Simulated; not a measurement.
CaCd under pressure

Method: DFT PBE, scalar-relativistic, plane waves, PAW. (420 eV cutoff, 12×12×12 k-mesh, Gaussian smearing of 0.10 eV, no spin polarisation)

The relaxed crystal:

```
CELL_PARAMETERS angstrom
3.84823 0.00000 0.00000
0.00000 3.84823 0.00000
0.00000 0.00000 3.84823
ATOMIC_POSITIONS crystal
Ca 0.00000 0.00000 0.00000
Cd 0.50000 0.50000 0.50000
```

Cell and atoms are relaxed at each pressure within the symmetry of the start, at zero temperature, so transitions that lower the symmetry aren't seen. The k-mesh given is that at zero pressure and may differ at others. a, b and c are the lengths of the cell vectors above.

```
P (GPa) V (Å³/atom) V/V0  a (Å) b (Å) c (Å)
     -2        30.67  1.076  3.944  3.944  3.944
      0        28.49  1.000  3.848  3.848  3.848
      2        26.91  0.945  3.776  3.776  3.776
      5        25.23  0.885  3.695  3.695  3.695
     10        23.21  0.815  3.594  3.594  3.594
     20        20.70  0.726  3.459  3.459  3.459
     40        17.88  0.628  3.295  3.295  3.295
```

(1) What bulk modulus and pressure derivative fit these points?

Results:

(1) A third-order Birch–Murnaghan fit gives B0 = 31 GPa and B0' = 4.3.

Run times: 7 of the runs behind this (inputs of 2 atoms) took 12 to 22 s of wall time each (median 15 s), on one thread of Arm Neoverse V1 (where recorded). Of these: PBE cell relaxation, 22 s. Some hosts were shared with other jobs. The program was a development build.
